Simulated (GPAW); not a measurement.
A calculation with GPAW 26.7.0 of YGa2 (ASE script, structure typed inline):

File run.py:

```python
from ase import Atoms
from ase.dft.bandgap import bandgap
from ase.io import write
from ase.units import Bohr, GPa
from gpaw import GPAW, PW
from gpaw.elf import elf_from_dft_calculation

atoms = Atoms(['Y', 'Ga', 'Ga'],
              cell=[[4.217, 0.0, 0.0],
                    [-2.1085, 3.6520291278, 0.0],
                    [0.0, 0.0, 4.111]],
              scaled_positions=[[0.0, 0.0, 0.0],
                                [0.6666666667, 0.3333333333, 0.5],
                                [0.3333333333, 0.6666666667, 0.5]],
              pbc=True)

calc = GPAW(mode=PW(600),
            xc='PBE',
            kpts={'size': (7, 7, 7), 'gamma': True},
            occupations={'name': 'fermi-dirac', 'width': 0.05},
            nbands=20,
            convergence={'density': 1e-05, 'energy': 1e-05},
            maxiter=150,
            txt='gpaw.txt')
atoms.calc = calc
energy = atoms.get_potential_energy()
forces = atoms.get_forces()
stress = atoms.get_stress()
calc.write('gs.gpw')
write('result.traj', atoms)
print(f'Energy: {energy:.6f} eV')
print('Forces (eV/A):')
print(forces.round(4))
print('Stress (GPa):', (stress / GPa).round(3))
print('Fermi level:', round(calc.get_fermi_level(), 4), 'eV')
print(f'Gap: {bandgap(calc)[0]:.4f} eV, direct: {bandgap(calc, direct=True)[0]:.4f} eV')

# fields on the real-space grid
write('density.cube', atoms, data=calc.get_pseudo_density() * Bohr**3)
write('potential.cube', atoms, data=calc.get_electrostatic_potential())
write('elf.cube', atoms, data=elf_from_dft_calculation(calc).data)
```

Potentials or basis: GPAW PAW data sets (gpaw-data 1.2.1), pw.

Run with:

```bash
$ OMP_NUM_THREADS=1 python run.py
```

Q: Write the same calculation in another form: cli, structure from a POSCAR.

A: As run:

Contents of POSCAR:

```
YGa2
1.0
    4.2170000000      0.0000000000      0.0000000000
   -2.1085000000      3.6520291278      0.0000000000
    0.0000000000      0.0000000000      4.1110000000
Y Ga
1 2
Direct
    0.0000000000      0.0000000000      0.0000000000
    0.6666666667      0.3333333333      0.5000000000
    0.3333333333      0.6666666667      0.5000000000
```

Potentials or basis: GPAW PAW data sets (gpaw-data 1.2.1), pw.

The run is started by

```bash
$ OMP_NUM_THREADS=1 gpaw run POSCAR -p 'mode=PW(600),xc=PBE,kpts={size:(7,7,7),gamma:True},occupations={name:fermi-dirac,width:0.05},nbands=20,convergence={density:1e-05,energy:1e-05},maxiter=150,txt=gpaw.txt' --properties efs -w gs.gpw
```

Both were run:

|  | ASE script, structure typed inline | cli, structure from a POSCAR |
| --- | --- | --- |
| Pressure | 0.7 GPa | 0.7 GPa |
| Band gap on the k mesh | none (metal or under the smearing width) | none (metal or under the smearing width) |

Keys that steer only the numerical path or the files written may differ.

Cost: of two timed runs behind this (PBE single point; inputs of 3 atoms), the shorter needed 22 s of wall time and the longer 24 s, on one thread of Arm Neoverse V1. The hosts were shared with other jobs.
